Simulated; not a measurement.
# RbNa₃Li₁₂Si₄O₁₆: a ladder of calculations

Cell of run 1: a Materials Project structure (computed, not necessarily an observed phase), taken as it stands.

```cif
data_RbNa3Li12Si4O16
_symmetry_space_group_name_H-M 'I4/m'
_symmetry_Int_Tables_number 87
_cell_length_a 10.9854
_cell_length_b 10.9854
_cell_length_c 6.3558
_cell_angle_alpha 90.000
_cell_angle_beta 90.000
_cell_angle_gamma 90.000
loop_
_atom_site_label
_atom_site_type_symbol
_atom_site_symmetry_multiplicity
_atom_site_Wyckoff_symbol
_atom_site_fract_x
_atom_site_fract_y
_atom_site_fract_z
Rb Rb 2 a 0.0000 0.0000 0.0000
Na2 Na 4 d 0.0000 0.5000 0.7500
Na4 Na 2 b 0.0000 0.0000 0.5000
Li5 Li 8 h 0.4275 0.7863 0.5000
Li9 Li 16 i 0.2339 0.8924 0.7433
Si Si 8 h 0.2802 0.0748 0.5000
O21 O 16 i 0.3033 0.4164 0.2166
O29 O 8 h 0.9352 0.6606 0.5000
O33 O 8 h 0.3921 0.1748 0.5000
```

One atom of each set is listed; the run and its k-mesh use a cell of 36 atoms with edges of 8.39, 8.39, 8.39 Å.

All runs are DFT with the program (plane waves and PAW, scalar-relativistic unless spin–orbit coupling is named, Γ-centred meshes, Fermi–Dirac smearing where given) in this cell.

Run 1: PBE, atoms as given; 420 eV, 4×4×4 k-points, smearing 0.02 eV.
Run 2: r2SCAN, atoms as given; 500 eV, 4×4×4 k-points, smearing 0.02 eV.
Run 3: PBE, gradients read without the response of the cores, atoms as given; 420 eV, 4×4×4 k-points, smearing 0.02 eV.

| run | Si V_zz (η) | O21 V_zz (η) | O29 V_zz (η) | O33 V_zz (η) |
| --- | --- | --- | --- | --- |
| 1 | 1.18 (0.06) | 4.45 (0.05) | 4.41 (0.17) | 4.94 (0.18) |
| 2 | 1.19 (0.05) | 4.42 (0.08) | 4.41 (0.19) | 4.89 (0.22) |
| 3 | ? | ? | ? | ? |

V_zz in 10²¹ V/m²; 4 of the 9 sets of like atoms are followed.

(1) Estimate the row of run 3.

Results:

(1) Si: 1.08 (0.08); O21: 4.59 (0.05); O29: 4.55 (0.17); O33: 5.09 (0.18). It lies nearest to run 1, from whose tensors on these sites it differs by 0.16 at most (largest principal value of the difference, on O33). Taken one at a time, the response of the cores moves the tensors on these sites by up to 0.16 (largest principal value of the change, on O33), the functional (r2SCAN with its higher cutoff) by 0.11 (O33).

In run 2 the atoms aren't at the calculated equilibrium (largest force 0.50 eV/Å).

Cost: 3 timed runs behind this (inputs of 36 atoms) took 45 to 75 s of wall time each, on one thread of AMD EPYC 9R14 (Zen 4). Launch command: `dft run input.yaml --threads 1 --pin off --max-ram 2560MiB --backend cpu --events-out ev --progress --plain --runs-dir out`. The hosts were shared, so the times are rough. The program was a development build.
